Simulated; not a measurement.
# ScBi (Fm-3m): equation of state

Aim: energy against volume of ScBi in PBE, for its equilibrium volume and stiffness.

Everything below comes from runs of the program. Logs are shortened: lines on timing, memory, paths and dates and some standing lists are left out, and cuts for length are marked.

### 1 Starting point

It takes space group Fm-3m (No. 225, cubic). The conventional cell has a = 6.024 Å, b = 6.024 Å, c = 6.024 Å, α = 90.00°, β = 90.00°, γ = 90.00°. Bi (site symmetry m-3m) is surrounded by 6 Sc at 3.01 Å. Sc (site symmetry m-3m) is surrounded by 6 Bi at 3.01 Å.

The cell comes from a database or a generator and needn't be the stable form of this composition.

### 2 Equation of state, PBE

Potentials or basis: all-electron LAPW, scalar-relativistic.

No new run: the results of the series are fitted here.

What came out:

| Item | Value |
| --- | --- |
| Equilibrium volume | 27.44 Å³/atom |
| Bulk modulus | 58 GPa |
| Pressure derivative of the bulk modulus | 4.2 |

Energy against volume, from the lowest point:
| volume (Å³/atom) | energy (meV/atom) |
| --- | --- |
| 25.688 | 22.60 |
| 26.235 | 10.27 |
| 26.781 | 2.89 |
| 27.328 | 0.00 |
| 27.875 | 1.15 |
| 28.421 | 5.94 |
| 28.968 | 14.03 |

Cost: the PBE equation of state behind this (2 atoms in its input) took 38 s of wall time on one thread of Intel Xeon 6975P-C (Granite Rapids). The host was shared, and the program was a development build.
